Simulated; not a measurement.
NaNiO2:

```xyz
4
Lattice="2.6650 -1.4300 0.0000 2.6650 1.4300 0.0000 -1.9577 0.0000 5.2360" Properties=species:S:1:pos:R:3 pbc="T T T"
Ni    0.0000    0.0000    0.0000
Na    1.6862    0.0000    2.6180
O     3.4469    0.0000    1.0734
O    -0.0746    0.0000    4.1626
```

Base run:

* Program: an electronic-structure code
* Functional: PBEsol
* Potentials or basis: all-electron LAPW, scalar-relativistic
* Cutoff: 404 eV
* Density cutoff: 1615 eV
* Basis error allowed: 0.002 eV/atom
* k mesh: 11 × 11 × 5
* Occupations: fermi-dirac, width 0.05 eV
* Spin: collinear spin, ferromagnetic start
* Starting moments: [1.0, 0.0, 0.0, 0.0] μB

Its results: pressure -6.8 GPa; net moment 1.00 μB per cell; site moments Ni +0.74; Na +0.00; O +0.11 μB; largest force 1.238 eV/Å.

The run is repeated on the same cell with these changes: functional from PBEsol to LDA. What comes out?

Pressure -13.1 GPa; net moment 1.00 μB per cell; site moments Ni +0.70; Na +0.01; O +0.13 μB; largest force 1.435 eV/Å.

LDA binds more tightly than PBEsol, so the same cell stands under less pressure.

Caveats: a cell with one magnetic atom can't hold antiferromagnetic order, which such compounds often take; forces of over 1 eV/Å show positions far from the minimum, so gaps and moduli don't describe the material at rest.

Not every run made on this cell is shown here.

Wall times with 4 atoms in the input: LDA band structure, 2.6 min; PBEsol band structure, 2.8 min. They ran on 4 threads of AMD EPYC 7571. Launch command: `dft run input.yaml --threads 4 --pin off --max-ram 12288MiB --backend cpu --events-out ev --progress --plain --runs-dir out`. The times give a sense of scale, and aren't a controlled comparison. The hosts were shared with other jobs. The program was a development build.
